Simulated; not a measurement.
¹³⁷Ba NMR of the central transition in Ba2HN

Cell: a refined structure from the COD, its atoms then relaxed with PBE in this cell.

```yaml
crystal:
  lattice:
    - [2.01300, 1.16221, 6.83100]
    - [-2.01300, 1.16221, 6.83100]
    - [0.00000, -2.32441, 6.83100]
  atoms:
    - { symbol: Ba, position: [0.23971, 0.23971, 0.23971] }
    - { symbol: Ba, position: [0.76029, 0.76029, 0.76029] }
    - { symbol: H, position: [0.00000, 0.00000, 0.00000] }
    - { symbol: N, position: [0.50000, 0.50000, 0.50000] }
```

Sites (sets of like atoms) are named by element and the number of their first atom in this list.

Method: Kohn–Sham DFT, PBE, plane waves and PAW, scalar-relativistic, 420 eV cutoff, Γ-centred 8×8×8 k-points, Fermi–Dirac smearing 0.05 eV.

¹³⁷Ba has I = 3/2 and Q = 236.0 mb (Pyykkö 2018); at 11.7 T its Larmor frequency is ν₀ = 55.7 MHz (from the bare nuclear moment; shielding lowers the observed one by a per cent or two). Only the quadrupole interaction is simulated: positions count from each site's isotropic chemical shift, and shift anisotropy, dipolar and J coupling are left out.

Task: Simulate the second-order pattern (static powder, Gaussian broadening 30 kHz) of site Ba (3 N at 2.76 Å, 3 H at 3.01 Å).

Result: The calculation gives C_Q = 19.0 MHz and η = 0.00, so ν_Q = 9.49 MHz and the centre of gravity lies at -2902 ppm (-162 kHz).

```json
{"offset (kHz)": "-586.1", "height": "1"}
{"offset (kHz)": "-545.4", "height": "85"}
{"offset (kHz)": "-504.7", "height": "100"}
{"offset (kHz)": "-464.0", "height": "63"}
{"offset (kHz)": "-423.3", "height": "51"}
{"offset (kHz)": "-382.5", "height": "44"}
{"offset (kHz)": "-341.8", "height": "40"}
{"offset (kHz)": "-301.1", "height": "38"}
{"offset (kHz)": "-260.4", "height": "36"}
{"offset (kHz)": "-219.7", "height": "35"}
{"offset (kHz)": "-179.0", "height": "33"}
{"offset (kHz)": "-138.3", "height": "33"}
{"offset (kHz)": "-97.6", "height": "33"}
{"offset (kHz)": "-56.9", "height": "32"}
{"offset (kHz)": "-16.1", "height": "31"}
{"offset (kHz)": "24.6", "height": "26"}
{"offset (kHz)": "65.3", "height": "27"}
{"offset (kHz)": "106.0", "height": "29"}
{"offset (kHz)": "146.7", "height": "31"}
{"offset (kHz)": "187.4", "height": "36"}
{"offset (kHz)": "228.1", "height": "44"}
{"offset (kHz)": "268.8", "height": "71"}
{"offset (kHz)": "309.5", "height": "60"}
{"offset (kHz)": "350.3", "height": "1"}
```

An axis of threefold or higher order runs through Ba, so V_zz lies along it and η is zero.

With ν_Q/ν₀ up to 0.17, terms beyond second order are no longer negligible.

Without spin–orbit coupling (the program notes it for Ba) the gradients can shift by some per cent, and by up to a factor of two, as the program warns.

Time and hardware: the run behind this (4 atoms in its input) took 18 s on one thread of Arm Neoverse V2. The command was `dft run input.yaml --threads 1 --pin off --max-ram 2560MiB --backend cpu --events-out ev --progress --plain --runs-dir out`. The host was shared with other jobs. The program was a development build.
